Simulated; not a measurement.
## Y2In: eigenvalues along the path

```
CELL_PARAMETERS angstrom
5.37000 0.00000 0.00000
-2.68500 4.65056 0.00000
0.00000 0.00000 6.79000
ATOMIC_POSITIONS crystal
Y 0.33333 0.66667 0.75000
Y 0.66667 0.33333 0.25000
Y 0.00000 0.00000 0.00000
Y 0.00000 0.00000 0.50000
In 0.33333 0.66667 0.25000
In 0.66667 0.33333 0.75000
```

Atoms are numbered in the order listed.

The cell is COD entry 1539401, as deposited and not checked against the literature; nothing was relaxed.

No spin–orbit coupling, which matters for the heavy atoms here.

Computed with an electronic-structure code, DFT, PBE, all-electron LAPW, scalar-relativistic.

Settings: a Γ-centred 7×7×5 k mesh, Fermi–Dirac smearing of 0.05 eV, basis error target 1 meV/atom, no spin polarisation.

Path points, in fractions of the reciprocal vectors: Γ (0.000, 0.000, 0.000), M (0.500, 0.000, 0.000), K (0.333, 0.333, 0.000), A (0.000, 0.000, 0.500), L (0.500, 0.000, 0.500), H (0.333, 0.333, 0.500). Levels in eV from the Fermi level; bands 57 to 88, counted from the lowest band of the run. The gap is zero.

```
# k(1/Å) point b57 b58 b59 b60 b61 b62 b63 b64 b65 b66 b67 b68 b69 b70 b71 b72 b73 b74 b75 b76 b77 b78 b79 b80 b81 b82 b83 b84 b85 b86 b87 b88
0.000 Γ -13.94 -13.93 -13.93 -13.93 -13.92 -13.92 -13.91 -13.91 -13.88 -13.88 -6.99 -5.01 -2.47 -1.96 -1.96 -0.87 -0.73 -0.73 -0.36 -0.36 0.01 0.01 1.78 2.15 2.15 2.59 2.65 3.36 3.36 3.60 3.73 3.73
0.084 - -13.94 -13.93 -13.93 -13.92 -13.92 -13.92 -13.91 -13.91 -13.88 -13.88 -6.96 -5.01 -2.45 -1.94 -1.94 -1.14 -0.72 -0.50 -0.38 -0.34 -0.07 0.01 1.89 2.12 2.13 2.58 2.66 3.36 3.45 3.49 3.58 3.66
0.169 - -13.94 -13.94 -13.93 -13.92 -13.92 -13.92 -13.91 -13.91 -13.89 -13.88 -6.87 -5.03 -2.39 -1.89 -1.86 -1.49 -0.68 -0.43 -0.33 -0.28 -0.17 0.01 2.03 2.06 2.14 2.57 2.60 3.19 3.26 3.36 3.65 3.66
0.253 - -13.94 -13.93 -13.93 -13.93 -13.92 -13.92 -13.91 -13.91 -13.89 -13.88 -6.71 -5.06 -2.29 -1.93 -1.77 -1.74 -0.62 -0.51 -0.43 -0.19 0.00 0.02 1.90 1.94 2.31 2.45 2.57 2.88 2.98 3.33 3.59 3.90
0.338 - -13.94 -13.94 -13.93 -13.93 -13.93 -13.92 -13.91 -13.91 -13.89 -13.88 -6.51 -5.09 -2.30 -2.16 -1.73 -1.58 -0.62 -0.55 -0.51 -0.06 0.03 0.19 1.74 1.80 1.94 2.50 2.58 2.65 2.83 3.28 3.44 4.00
0.422 - -13.95 -13.94 -13.93 -13.93 -13.93 -13.92 -13.91 -13.91 -13.89 -13.88 -6.27 -5.14 -2.69 -2.00 -1.66 -1.38 -0.74 -0.56 -0.51 0.05 0.09 0.38 1.53 1.61 1.64 2.13 2.62 2.62 2.80 3.21 3.29 3.71
0.507 - -13.95 -13.94 -13.93 -13.93 -13.93 -13.92 -13.91 -13.91 -13.89 -13.88 -6.01 -5.21 -3.03 -1.83 -1.54 -1.17 -0.87 -0.67 -0.51 0.10 0.25 0.55 1.33 1.41 1.46 1.83 2.48 2.74 2.76 3.15 3.21 3.46
0.591 - -13.95 -13.94 -13.93 -13.93 -13.93 -13.92 -13.91 -13.91 -13.89 -13.88 -5.76 -5.31 -3.27 -1.67 -1.37 -1.00 -0.96 -0.88 -0.58 0.15 0.39 0.70 1.18 1.31 1.32 1.62 2.41 2.64 2.92 3.10 3.18 3.29
0.676 M -13.95 -13.94 -13.93 -13.93 -13.92 -13.92 -13.91 -13.91 -13.89 -13.88 -5.62 -5.39 -3.36 -1.60 -1.15 -1.11 -1.06 -0.83 -0.66 0.17 0.45 0.77 1.12 1.25 1.30 1.54 2.42 2.55 3.08 3.10 3.17 3.23
0.724 - -13.95 -13.94 -13.93 -13.93 -13.92 -13.92 -13.91 -13.91 -13.89 -13.88 -5.61 -5.39 -3.35 -1.58 -1.24 -1.21 -1.06 -0.72 -0.59 0.18 0.39 0.77 1.17 1.25 1.31 1.53 2.42 2.56 3.05 3.11 3.16 3.20
0.773 - -13.95 -13.94 -13.94 -13.93 -13.92 -13.92 -13.91 -13.90 -13.89 -13.88 -5.60 -5.38 -3.32 -1.55 -1.41 -1.38 -1.06 -0.55 -0.45 0.20 0.25 0.76 1.27 1.28 1.34 1.51 2.42 2.56 3.00 3.11 3.12 3.14
0.822 - -13.95 -13.94 -13.94 -13.93 -13.92 -13.92 -13.92 -13.90 -13.89 -13.88 -5.58 -5.37 -3.27 -1.60 -1.54 -1.49 -1.05 -0.37 -0.30 0.07 0.24 0.75 1.30 1.39 1.40 1.49 2.43 2.57 2.93 2.98 3.06 3.19
0.871 - -13.95 -13.94 -13.94 -13.93 -13.92 -13.92 -13.92 -13.90 -13.89 -13.88 -5.55 -5.36 -3.21 -1.79 -1.70 -1.41 -1.05 -0.21 -0.17 -0.12 0.30 0.72 1.34 1.47 1.48 1.48 2.43 2.56 2.82 2.87 2.97 3.25
0.919 - -13.95 -13.94 -13.94 -13.93 -13.92 -13.92 -13.92 -13.90 -13.89 -13.88 -5.52 -5.35 -3.14 -1.96 -1.83 -1.31 -1.04 -0.32 -0.07 -0.06 0.36 0.67 1.39 1.47 1.54 1.57 2.43 2.54 2.66 2.83 2.87 3.32
0.968 - -13.95 -13.94 -13.94 -13.93 -13.92 -13.92 -13.92 -13.90 -13.89 -13.88 -5.48 -5.35 -3.07 -2.08 -1.95 -1.20 -1.03 -0.51 0.03 0.03 0.42 0.62 1.44 1.49 1.56 1.67 2.41 2.50 2.55 2.76 2.79 3.39
1.017 - -13.95 -13.94 -13.94 -13.93 -13.92 -13.92 -13.92 -13.90 -13.89 -13.88 -5.44 -5.36 -3.03 -2.14 -2.05 -1.07 -1.01 -0.69 0.09 0.10 0.48 0.57 1.48 1.51 1.56 1.75 2.37 2.44 2.54 2.66 2.77 3.43
1.066 K -13.95 -13.94 -13.94 -13.93 -13.92 -13.92 -13.92 -13.90 -13.90 -13.88 -5.40 -5.40 -3.02 -2.12 -2.12 -0.99 -0.99 -0.81 0.11 0.12 0.53 0.53 1.53 1.53 1.53 1.77 2.38 2.38 2.58 2.58 2.76 3.44
1.163 - -13.95 -13.94 -13.94 -13.93 -13.92 -13.92 -13.92 -13.90 -13.89 -13.88 -5.54 -5.31 -3.02 -2.18 -1.91 -1.26 -0.94 -0.55 0.04 0.05 0.49 0.51 1.42 1.47 1.60 1.80 2.36 2.50 2.51 2.78 2.82 3.36
1.261 - -13.95 -13.94 -13.94 -13.93 -13.93 -13.92 -13.92 -13.90 -13.89 -13.88 -5.77 -5.23 -2.92 -2.15 -1.66 -1.57 -0.86 -0.24 -0.18 -0.05 0.35 0.47 1.32 1.36 1.66 1.97 2.47 2.58 2.63 2.78 3.15 3.25
1.358 - -13.94 -13.94 -13.93 -13.93 -13.93 -13.92 -13.92 -13.90 -13.89 -13.88 -6.07 -5.17 -2.69 -2.03 -1.83 -1.53 -0.76 -0.44 -0.10 -0.06 0.13 0.41 1.34 1.38 1.72 2.24 2.60 2.75 2.77 2.83 3.18 3.44
1.456 - -13.94 -13.94 -13.93 -13.93 -13.93 -13.92 -13.91 -13.91 -13.89 -13.88 -6.36 -5.12 -2.38 -2.06 -1.89 -1.57 -0.66 -0.66 -0.10 -0.08 -0.06 0.29 1.54 1.64 1.80 2.51 2.69 2.74 2.83 3.16 3.18 3.71
1.553 - -13.94 -13.94 -13.93 -13.93 -13.92 -13.92 -13.91 -13.91 -13.89 -13.88 -6.62 -5.07 -2.23 -2.00 -1.83 -1.70 -0.72 -0.55 -0.24 -0.15 -0.11 0.13 1.79 1.91 2.10 2.53 2.63 2.89 2.94 3.26 3.49 3.98
1.651 - -13.94 -13.94 -13.93 -13.92 -13.92 -13.92 -13.91 -13.91 -13.89 -13.88 -6.83 -5.04 -2.36 -1.87 -1.84 -1.60 -0.70 -0.45 -0.26 -0.25 -0.21 0.03 1.99 2.02 2.23 2.53 2.58 3.08 3.24 3.33 3.66 3.74
1.748 - -13.94 -13.93 -13.93 -13.92 -13.92 -13.92 -13.91 -13.91 -13.88 -13.88 -6.95 -5.02 -2.44 -1.94 -1.93 -1.19 -0.72 -0.46 -0.38 -0.33 -0.09 0.01 1.92 2.11 2.12 2.57 2.66 3.36 3.44 3.48 3.55 3.66
1.846 Γ -13.94 -13.93 -13.93 -13.93 -13.92 -13.92 -13.91 -13.91 -13.88 -13.88 -6.99 -5.01 -2.47 -1.96 -1.96 -0.87 -0.73 -0.73 -0.36 -0.36 0.01 0.01 1.78 2.15 2.15 2.59 2.65 3.36 3.36 3.60 3.73 3.73
1.903 - -13.94 -13.93 -13.93 -13.93 -13.92 -13.92 -13.91 -13.91 -13.88 -13.88 -6.98 -5.03 -2.45 -1.96 -1.96 -0.85 -0.78 -0.78 -0.31 -0.31 0.01 0.01 1.80 2.10 2.17 2.17 3.12 3.36 3.36 3.65 3.73 3.73
1.961 - -13.93 -13.93 -13.93 -13.93 -13.92 -13.92 -13.91 -13.91 -13.88 -13.88 -6.94 -5.11 -2.40 -1.94 -1.94 -0.89 -0.89 -0.80 -0.22 -0.22 0.01 0.01 1.61 1.84 2.22 2.22 3.35 3.35 3.42 3.72 3.72 3.96
2.019 - -13.93 -13.93 -13.92 -13.92 -13.92 -13.92 -13.91 -13.91 -13.89 -13.89 -6.86 -5.23 -2.31 -1.91 -1.91 -1.02 -1.02 -0.73 -0.12 -0.12 0.02 0.02 1.17 1.87 2.30 2.30 3.33 3.33 3.52 3.70 3.70 3.98
2.077 - -13.93 -13.93 -13.92 -13.92 -13.92 -13.92 -13.91 -13.91 -13.89 -13.89 -6.76 -5.38 -2.18 -1.87 -1.87 -1.15 -1.15 -0.68 -0.04 -0.04 0.03 0.03 0.83 1.85 2.40 2.40 3.32 3.32 3.60 3.68 3.68 3.80
2.135 - -13.93 -13.93 -13.92 -13.92 -13.92 -13.92 -13.91 -13.91 -13.89 -13.89 -6.64 -5.56 -2.02 -1.81 -1.81 -1.27 -1.27 -0.71 0.03 0.03 0.05 0.05 0.64 1.74 2.53 2.53 3.31 3.31 3.63 3.63 3.64 3.64
2.193 - -13.93 -13.93 -13.92 -13.92 -13.92 -13.92 -13.90 -13.90 -13.89 -13.89 -6.49 -5.75 -1.82 -1.75 -1.75 -1.38 -1.38 -0.86 0.06 0.06 0.07 0.07 0.64 1.55 2.68 2.68 3.28 3.28 3.50 3.50 3.60 3.60
2.250 - -13.93 -13.92 -13.92 -13.92 -13.92 -13.92 -13.90 -13.90 -13.89 -13.89 -6.32 -5.95 -1.67 -1.67 -1.60 -1.49 -1.49 -1.09 0.08 0.08 0.09 0.09 0.80 1.30 2.84 2.84 3.17 3.17 3.47 3.47 3.55 3.55
2.308 A -13.92 -13.92 -13.92 -13.92 -13.92 -13.92 -13.90 -13.90 -13.90 -13.90 -6.14 -6.14 -1.59 -1.59 -1.59 -1.59 -1.35 -1.35 0.09 0.09 0.09 0.09 1.03 1.03 3.01 3.01 3.01 3.01 3.50 3.50 3.50 3.50
2.393 - -13.93 -13.93 -13.92 -13.92 -13.92 -13.92 -13.90 -13.90 -13.90 -13.90 -6.11 -6.11 -1.76 -1.76 -1.56 -1.56 -1.22 -1.22 0.10 0.10 0.10 0.10 1.10 1.10 2.87 2.87 2.93 2.93 3.40 3.40 3.52 3.52
2.477 - -13.93 -13.93 -13.92 -13.92 -13.92 -13.92 -13.90 -13.90 -13.90 -13.90 -6.04 -6.04 -2.03 -2.03 -1.50 -1.50 -1.08 -1.08 0.12 0.12 0.15 0.15 1.27 1.27 2.57 2.57 2.76 2.76 3.21 3.21 3.52 3.52
2.562 - -13.93 -13.93 -13.93 -13.93 -13.92 -13.92 -13.90 -13.90 -13.90 -13.90 -5.92 -5.92 -2.31 -2.31 -1.40 -1.40 -1.01 -1.01 0.17 0.17 0.19 0.19 1.48 1.48 2.26 2.26 2.54 2.54 3.05 3.05 3.43 3.43
2.646 - -13.94 -13.94 -13.93 -13.93 -13.92 -13.92 -13.90 -13.90 -13.90 -13.90 -5.77 -5.77 -2.56 -2.56 -1.26 -1.26 -1.00 -1.00 0.22 0.22 0.22 0.22 1.57 1.57 2.10 2.10 2.31 2.31 3.02 3.02 3.25 3.25
2.730 - -13.94 -13.94 -13.93 -13.93 -13.92 -13.92 -13.90 -13.90 -13.90 -13.90 -5.60 -5.60 -2.79 -2.79 -1.11 -1.11 -1.04 -1.04 0.20 0.20 0.28 0.28 1.45 1.45 2.10 2.10 2.17 2.17 3.02 3.02 3.16 3.16
2.815 - -13.94 -13.94 -13.93 -13.93 -13.92 -13.92 -13.90 -13.90 -13.90 -13.90 -5.43 -5.43 -2.98 -2.98 -1.10 -1.10 -0.97 -0.97 0.15 0.15 0.33 0.33 1.30 1.30 1.92 1.92 2.33 2.33 2.79 2.79 3.35 3.35
2.899 - -13.95 -13.95 -13.93 -13.93 -13.92 -13.92 -13.90 -13.90 -13.90 -13.90 -5.31 -5.31 -3.11 -3.11 -1.15 -1.15 -0.86 -0.86 0.11 0.11 0.37 0.37 1.21 1.21 1.80 1.80 2.53 2.53 2.64 2.64 3.42 3.42
2.984 L -13.95 -13.95 -13.93 -13.93 -13.92 -13.92 -13.90 -13.90 -13.90 -13.90 -5.26 -5.26 -3.16 -3.16 -1.17 -1.17 -0.82 -0.82 0.09 0.09 0.38 0.38 1.17 1.17 1.76 1.76 2.58 2.58 2.65 2.65 3.35 3.35
3.033 - -13.95 -13.95 -13.93 -13.93 -13.92 -13.92 -13.90 -13.90 -13.90 -13.90 -5.26 -5.26 -3.14 -3.14 -1.20 -1.20 -0.84 -0.84 0.12 0.12 0.39 0.39 1.15 1.15 1.78 1.78 2.50 2.50 2.74 2.74 3.35 3.35
3.081 - -13.95 -13.95 -13.93 -13.93 -13.92 -13.92 -13.90 -13.90 -13.89 -13.89 -5.25 -5.25 -3.11 -3.11 -1.29 -1.29 -0.87 -0.87 0.19 0.19 0.41 0.41 1.09 1.09 1.84 1.84 2.41 2.41 2.84 2.84 3.35 3.35
3.130 - -13.95 -13.95 -13.94 -13.94 -13.92 -13.92 -13.90 -13.90 -13.89 -13.89 -5.24 -5.24 -3.06 -3.06 -1.44 -1.44 -0.89 -0.89 0.27 0.27 0.44 0.44 1.04 1.04 1.89 1.89 2.36 2.36 2.94 2.94 3.34 3.34
3.179 - -13.94 -13.94 -13.94 -13.94 -13.92 -13.92 -13.90 -13.90 -13.89 -13.89 -5.22 -5.22 -3.00 -3.00 -1.61 -1.61 -0.89 -0.89 0.34 0.34 0.48 0.48 1.01 1.01 1.89 1.89 2.38 2.38 3.02 3.02 3.31 3.31
3.228 - -13.94 -13.94 -13.94 -13.94 -13.92 -13.92 -13.90 -13.90 -13.89 -13.89 -5.20 -5.20 -2.91 -2.91 -1.78 -1.78 -0.90 -0.90 0.38 0.38 0.50 0.50 1.01 1.01 1.85 1.85 2.47 2.47 3.06 3.06 3.27 3.27
3.276 - -13.94 -13.94 -13.94 -13.94 -13.92 -13.92 -13.90 -13.90 -13.89 -13.89 -5.18 -5.18 -2.83 -2.83 -1.95 -1.95 -0.90 -0.90 0.40 0.40 0.51 0.51 1.03 1.03 1.79 1.79 2.59 2.59 3.05 3.05 3.26 3.26
3.325 - -13.94 -13.94 -13.94 -13.94 -13.92 -13.92 -13.90 -13.90 -13.89 -13.89 -5.17 -5.17 -2.75 -2.75 -2.07 -2.07 -0.89 -0.89 0.41 0.41 0.52 0.52 1.05 1.05 1.75 1.75 2.70 2.70 3.00 3.00 3.29 3.29
3.374 H -13.94 -13.94 -13.94 -13.94 -13.92 -13.92 -13.90 -13.90 -13.89 -13.89 -5.16 -5.16 -2.72 -2.72 -2.12 -2.12 -0.89 -0.89 0.42 0.42 0.52 0.52 1.06 1.06 1.73 1.73 2.75 2.75 2.96 2.96 3.32 3.32
3.471 - -13.94 -13.94 -13.94 -13.94 -13.92 -13.92 -13.90 -13.90 -13.89 -13.89 -5.19 -5.19 -2.80 -2.80 -1.96 -1.96 -0.90 -0.90 0.40 0.40 0.51 0.51 1.04 1.04 1.79 1.79 2.61 2.61 3.02 3.02 3.23 3.23
3.569 - -13.94 -13.94 -13.94 -13.94 -13.92 -13.92 -13.90 -13.90 -13.89 -13.89 -5.30 -5.30 -2.87 -2.87 -1.67 -1.67 -0.92 -0.92 0.34 0.34 0.46 0.46 1.09 1.09 1.94 1.94 2.42 2.42 3.06 3.06 3.15 3.15
3.666 - -13.94 -13.94 -13.93 -13.93 -13.92 -13.92 -13.90 -13.90 -13.89 -13.89 -5.46 -5.46 -2.82 -2.82 -1.42 -1.42 -0.96 -0.96 0.26 0.26 0.38 0.38 1.27 1.27 2.07 2.07 2.26 2.26 3.09 3.09 3.10 3.10
3.764 - -13.94 -13.94 -13.93 -13.93 -13.92 -13.92 -13.90 -13.90 -13.90 -13.90 -5.66 -5.66 -2.66 -2.66 -1.31 -1.31 -0.99 -0.99 0.21 0.21 0.29 0.29 1.50 1.50 2.13 2.13 2.22 2.22 3.07 3.07 3.18 3.18
3.861 - -13.94 -13.94 -13.93 -13.93 -13.92 -13.92 -13.90 -13.90 -13.90 -13.90 -5.85 -5.85 -2.41 -2.41 -1.37 -1.37 -0.99 -0.99 0.18 0.18 0.22 0.22 1.56 1.56 2.23 2.23 2.33 2.33 3.13 3.13 3.30 3.30
3.959 - -13.93 -13.93 -13.93 -13.93 -13.92 -13.92 -13.90 -13.90 -13.90 -13.90 -6.01 -6.01 -2.12 -2.12 -1.48 -1.48 -1.05 -1.05 0.14 0.14 0.16 0.16 1.34 1.34 2.51 2.51 2.61 2.61 3.25 3.25 3.44 3.44
4.056 - -13.93 -13.93 -13.92 -13.92 -13.92 -13.92 -13.90 -13.90 -13.90 -13.90 -6.10 -6.10 -1.80 -1.80 -1.56 -1.56 -1.19 -1.19 0.10 0.10 0.11 0.11 1.12 1.12 2.83 2.83 2.90 2.90 3.39 3.39 3.51 3.51
4.154 A -13.92 -13.92 -13.92 -13.92 -13.92 -13.92 -13.90 -13.90 -13.90 -13.90 -6.14 -6.14 -1.59 -1.59 -1.59 -1.59 -1.35 -1.35 0.09 0.09 0.09 0.09 1.03 1.03 3.01 3.01 3.01 3.01 3.50 3.50 3.50 3.50
```

Time and hardware: the run behind this (6 atoms in its input) needed 29 s on 2 threads (processor not recorded). The program was a development build.
